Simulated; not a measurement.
## Field gradients of ZrO₂ from run to run

Cell of run 1: an entry of the Crystallography Open Database (COD) (listed for 1.5 GPa), taken as it stands.

```xyz
12
Lattice="5.1200 0.0000 0.0000 0.0000 5.2160 0.0000 -0.8270 0.0000 5.2158" Properties=species:S:1:pos:R:3 pbc="T T T"
Zr    1.2375    0.2060    1.0880
Zr    3.4690    2.8140    1.5199
Zr    3.0554    5.0100    4.1278
Zr    0.8240    2.4020    3.6959
O     0.0840    1.7714    1.7630
O     4.6225    4.3794    0.8450
O     4.2090    3.4446    3.4529
O    -0.3295    0.8366    4.3709
O     1.9286    3.9678    2.5323
O     2.7779    1.3598    0.0756
O     2.3644    1.2482    2.6835
O     1.5151    3.8562    5.1402
```

Atoms are numbered from 1 in the order listed; like atoms form one site, named after its first atom.

Relaxed positions (PBE, cell held):

```
CELL_PARAMETERS angstrom
5.12000 0.00000 0.00000
0.00000 5.21600 0.00000
-0.82704 0.00000 5.21584
ATOMIC_POSITIONS crystal
Zr 0.27700 0.04165 0.20983
Zr 0.72300 0.54165 0.29017
Zr 0.72300 0.95835 0.79017
Zr 0.27700 0.45835 0.70983
O 0.07528 0.34556 0.33341
O 0.92472 0.84556 0.16659
O 0.92472 0.65444 0.66659
O 0.07528 0.15444 0.83341
O 0.44673 0.75875 0.48119
O 0.55327 0.25875 0.01881
O 0.55327 0.24125 0.51881
O 0.44673 0.74125 0.98119
```

All runs are DFT with the program (plane waves and PAW, scalar-relativistic unless spin–orbit coupling is named, Γ-centred meshes, Fermi–Dirac smearing where given) in this cell.

Run 1: PBE, gradients read without the response of the cores, atoms as given; 420 eV, 4×4×4 k-points, smearing 0.02 eV.
Run 2: PBE, gradients read without the response of the cores, atoms relaxed; 420 eV, 4×4×4 k-points, smearing 0.02 eV.
Run 3: r2SCAN, gradients read without the response of the cores, at the relaxed atoms; 500 eV, 4×4×4 k-points, smearing 0.02 eV.
Run 4: PBE with spin–orbit coupling, gradients read without the response of the cores, at the relaxed atoms; 420 eV, 4×4×4 k-points, smearing 0.02 eV.

```tsv
run	Zr V_zz (η)	O5 V_zz (η)	O9 V_zz (η)
1	6.41 (0.45)	1.17 (0.57)	1.08 (0.73)
2	6.01 (0.21)	1.20 (0.87)	1.13 (0.99)
3	6.05 (0.21)	1.18 (0.96)	-1.18 (0.97)
4	?	?	?
```

V_zz in 10²¹ V/m².

Question: Estimate the row of run 4.

Answer: Zr: 6.02 (0.21); O5: 1.20 (0.87); O9: 1.12 (0.99). It lies nearest to run 2, from whose tensors on these sites it differs by 0.01 at most (largest principal value of the difference). Taken one at a time, the positions of the atoms (as given or relaxed) move the tensors on these sites by up to 1.67 (largest principal value of the change, on Zr), the functional (r2SCAN with its higher cutoff) by 0.09 (O9), spin–orbit coupling by 0.01. On some sites the largest principal value moves to another axis from run to run, and the sign of V_zz can flip with it.

In run 1 the atoms aren't at the calculated equilibrium (largest force 0.42 eV/Å). The cell isn't the equilibrium one in runs 1, 2, 4 (calculated pressure 7, 6, 6 GPa), and the entry's cell may itself be off.

Time and hardware: 4 timed runs behind this (inputs of 12 atoms) needed 17 s to 2 min of wall time each, on one thread of Intel Xeon Platinum 8375C (Ice Lake). Launch command: `dft run input.yaml --threads 1 --pin off --max-ram 3072MiB --backend cpu --events-out ev --progress --plain --runs-dir out`. The hosts were shared, and the program was a development build.
